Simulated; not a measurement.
**ThTi₂O₆: do the settings matter for the field gradients?**

Cell: an entry of the Crystallography Open Database (COD), atoms as given.

```cif
data_ThTi2O6
_symmetry_space_group_name_H-M 'C2/c'
_symmetry_Int_Tables_number 15
_cell_length_a 10.8080
_cell_length_b 8.5800
_cell_length_c 5.1960
_cell_angle_alpha 90.000
_cell_angle_beta 115.250
_cell_angle_gamma 90.000
loop_
_atom_site_label
_atom_site_type_symbol
_atom_site_symmetry_multiplicity
_atom_site_Wyckoff_symbol
_atom_site_fract_x
_atom_site_fract_y
_atom_site_fract_z
Th Th 4 e 0.5000 0.6910 0.7500
Ti Ti 8 f 0.7300 0.9170 0.4400
O7 O 8 f 0.6390 0.0890 0.5280
O11 O 8 f 0.6390 0.7560 0.5300
O15 O 8 f 0.1360 0.9570 0.6510
```

One atom of each set is listed; the run and its k-mesh use a cell of 18 atoms with edges of 6.90, 6.90, 5.20 Å.

Reference run. All values are calculated (DFT, PBE, plane waves and PAW, scalar-relativistic, 420 eV cutoff, Γ-centred 4×4×5 k-points, Fermi–Dirac smearing 0.02 eV), not measured.

(1) The input is changed as follows: `basis.xc_grid`: not typed → 1. What happens to V_zz (10²¹ V/m²) and η?

Results:

(1) 

```
site  V_zz reference  η reference  V_zz changed  η changed
  Th           -20.5         0.47         -20.5       0.47
  Ti           -2.47         0.78         -2.47       0.78
  O7            1.63         0.32          1.63       0.33
 O11            1.53         0.45          1.53       0.45
 O15            0.98         0.53          0.98       0.53
```

No V_zz moves by more than 0.01. SCF iterations: 8 and 8.

On the reference run: The largest force is 0.3 eV/Å, so the atoms aren't at the calculated equilibrium and relaxing them would move these values. Spin–orbit coupling is left out, which shifts gradients on Th by tens of per cent.

Time and hardware: of two timed runs behind this (inputs of 18 atoms), the shorter took 25 s of wall time and the longer 27 s, on one thread of Intel Xeon 6975P-C (Granite Rapids). Launch command: `dft run input.yaml --threads 1 --pin off --max-ram 3072MiB --backend cpu --events-out ev --progress --plain --runs-dir out`. The hosts were shared, and the program was a development build.
